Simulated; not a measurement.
Theory: DFT PBE, scalar-relativistic, plane waves, PAW. Settings: cutoff 420 eV, Γ-centred meshes no coarser than 0.19 Å⁻¹ for metals and 0.3 Å⁻¹ for insulators (2π included), Gaussian smearing.

These are static lattice energies at zero pressure. Only the structures computed here compete, so a lower one can exist. The k mesh leaves about 4 meV/atom of noise in metals. Spin–orbit coupling is left out. No run is spin-polarised.

4 distinct structures were compared, and only named types are asked about.

Question: Which is lower for Ta₃Ge, the Cu3Au (L1_2) or the ReO3 structure, and by how much?

Answer: The Cu3Au (L1_2) structure, by 2174 meV/atom. It takes 17.4 Å³/atom against 27.6.

Cost: 6 of the runs behind this (PBE cell relaxation) took 32 s to 11 min of wall time each (median 84 s), on 1 to 4 threads of Arm Neoverse V1 or Arm Neoverse V2 (where recorded). Some shared hosts; development build.
